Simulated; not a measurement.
YVO4 — V-51 NMR of the central transition

Cell: a COD entry, ions relaxed with PBE at fixed cell.

Space group I4_1/amd:1 (No. 141); a = 7.1260, c = 6.1790 Å.

| site | Wyckoff | site symmetry | x | y | z |
| --- | --- | --- | --- | --- | --- |
| Y | 4a | -4m2 | 0.0000 | 0.0000 | 0.0000 |
| V | 4b | -4m2 | 0.0000 | 0.0000 | 0.5000 |
| O | 16h | .m. | 0.0000 | 0.1855 | 0.3250 |

One atom of each set is listed; the run and its k-mesh use a cell of 12 atoms with edges of 5.91, 5.91, 5.91 Å.

Computed with an electronic-structure code: DFT, PBE, plane waves and PAW, scalar-relativistic, 420 eV cutoff, Γ-centred 5×5×5 k-points, Fermi–Dirac smearing 0.02 eV.

V-51 has I = 7/2 and Q = -52.00 mb (Pyykkö 2018); at 9.4 T its Larmor frequency is ν₀ = 105.4 MHz. Only the quadrupole interaction is simulated: positions count from each site's isotropic chemical shift, and J coupling is left out, as are shift anisotropy and dipolar coupling, which fast spinning averages.

Simulated pattern of one V site (fast magic-angle spinning, Gaussian broadening 0.03 kHz):

| offset (kHz) | height |
| --- | --- |
| -1.187 | 0 |
| -1.152 | 1 |
| -1.117 | 4 |
| -1.082 | 4 |
| -1.047 | 4 |
| -1.012 | 5 |
| -0.977 | 5 |
| -0.942 | 5 |
| -0.907 | 5 |
| -0.873 | 5 |
| -0.838 | 5 |
| -0.803 | 5 |
| -0.768 | 6 |
| -0.733 | 26 |
| -0.698 | 77 |
| -0.663 | 49 |
| -0.628 | 40 |
| -0.593 | 35 |
| -0.558 | 33 |
| -0.523 | 32 |
| -0.488 | 31 |
| -0.453 | 31 |
| -0.418 | 32 |
| -0.383 | 33 |
| -0.348 | 34 |
| -0.313 | 37 |
| -0.278 | 41 |
| -0.243 | 48 |
| -0.208 | 65 |
| -0.173 | 100 |
| -0.138 | 17 |
| -0.103 | 0 |

(1) Which |C_Q| and η does the pattern imply?

## Answers

(1) The pattern spans 0.979 kHz before broadening and its centre of gravity is at -0.457 kHz, which fixes P_Q; the places of the horns and steps fix η. That gives P_Q = 4.34 MHz, |C_Q| = 4.34 MHz and η = 0.00. The sign of C_Q can't be read from the pattern.

An axis of threefold or higher order runs through V, so V_zz lies along it and η is zero.

At this cell the PBE pressure is 6 GPa, so with PBE the cell would grow if it were relaxed. The database positions were far from equilibrium, so the relaxed structure may not be the compound's real one.

The run behind this (12 atoms in its input) took 45 s of wall time on one thread of Arm Neoverse V2. Command: `dft run input.yaml --threads 1 --pin off --max-ram 2560MiB --backend cpu --events-out ev --progress --plain --runs-dir out`. The host was shared, and the program was a development build.
